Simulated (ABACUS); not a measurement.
A run of ABACUS 3.10.1 is set up as follows.

Contents of run_abacus.py:

```python
"""ABACUS run from a structure file: ASE reads it, the script writes STRU, KPT and INPUT."""
import re
import subprocess
from ase.io import read
from ase.units import Bohr

atoms = read("HgS.xyz")
atoms = atoms[(-atoms.numbers).argsort(kind="stable")]  # ABACUS lists atoms element by element
pseudo = {'Hg': 'Hg_ONCV_PBE-1.2.upf', 'S': 'S_ONCV_PBE-1.2.upf'}
orbital = {}
magmoms = None
kmesh = [5, 5, 5]
params = {
    'suffix': 'HgS',
    'calculation': 'scf',
    'basis_type': 'pw',
    'pseudo_dir': './',
    'symmetry': 1,
    'dft_functional': 'MGGA_X_RSCAN+MGGA_C_RSCAN',
    'ecutwfc': 76,
    'pseudo_rcut': 10,
    'nspin': 1,
    'nbands': 23,
    'ks_solver': 'dav',
    'smearing_method': 'fd',
    'smearing_sigma': 0.00367493,
    'scf_thr': 1e-08,
    'scf_nmax': 100,
    'mixing_type': 'broyden',
    'mixing_beta': 0.7,
    'cal_force': 1,
    'cal_stress': 1,
    'mixing_tau': 1,
    'out_chg': 1,
    'kpar': 4,
}

symbols = atoms.get_chemical_symbols()
elements = list(dict.fromkeys(symbols))
lines = ["ATOMIC_SPECIES"] + [f"{e} {atoms.get_masses()[symbols.index(e)]:.4f} {pseudo[e]}" for e in elements]
if orbital:
    lines += ["", "NUMERICAL_ORBITAL"] + [orbital[e] for e in elements]
lines += ["", "LATTICE_CONSTANT", f"{1 / Bohr:.10f}", "", "LATTICE_VECTORS"]
lines += [" ".join(f"{x:.10f}" for x in v) for v in atoms.cell]
lines += ["", "ATOMIC_POSITIONS", "Direct"]
for e in elements:
    lines += ["", e, "0.0", str(symbols.count(e))]
    for i, p in enumerate(atoms.get_scaled_positions(wrap=False)):
        if symbols[i] == e:
            mag = "" if magmoms is None else " mag " + " ".join(str(x) for x in (magmoms[i] if isinstance(magmoms[i], list) else [magmoms[i]]))
            lines.append(" ".join(f"{x:.10f}" for x in p) + " 1 1 1" + mag)
open("STRU", "w").write("\n".join(lines) + "\n")
open("KPT", "w").write("K_POINTS\n0\nGamma\n%d %d %d 0 0 0\n" % tuple(kmesh))
open("INPUT", "w").write("INPUT_PARAMETERS\n" + "".join(f"{k:<20s}{v}\n" for k, v in params.items()))

done = subprocess.run(['mpirun', '-np', '4', 'abacus'])
if done.returncode:
    raise SystemExit(done.returncode)
log = open("OUT.HgS/running_scf.log").read()
print("final energy (eV):", re.findall(r"FINAL_ETOT_IS (\S+)", log))
```

HgS.xyz

```xyz
2
Lattice="0.0000000000 2.7907650000 2.7907650000 2.7907650000 0.0000000000 2.7907650000 2.7907650000 2.7907650000 0.0000000000" Properties=species:S:1:pos:R:3 pbc="T T T"
Hg     0.0000000000      0.0000000000      0.0000000000
S      2.7907650000      2.7907650000      2.7907650000
```

Potentials or basis: SG15 ONCV 1.2 PBE, plane waves.

Run with:

```sh
$ OMP_NUM_THREADS=1 python run_abacus.py > log
```

Predict the pressure.

-2.6 GPa.

What does it give for the band gap on the k mesh?

None (metal or under the smearing width).

Caveat: the k mesh is coarse (spacing up to 0.39 Å⁻¹), so the values aren't converged; the potentials were made for another functional, which shifts forces and pressure. Spin-orbit coupling is left out, which matters for the levels of Hg.

Run time: the rSCAN band structure behind this (2 atoms in its input) took 20 s (wall time) on 4 MPI ranks of Intel Xeon Platinum 8488C (Sapphire Rapids). The host was shared, so the time is rough.
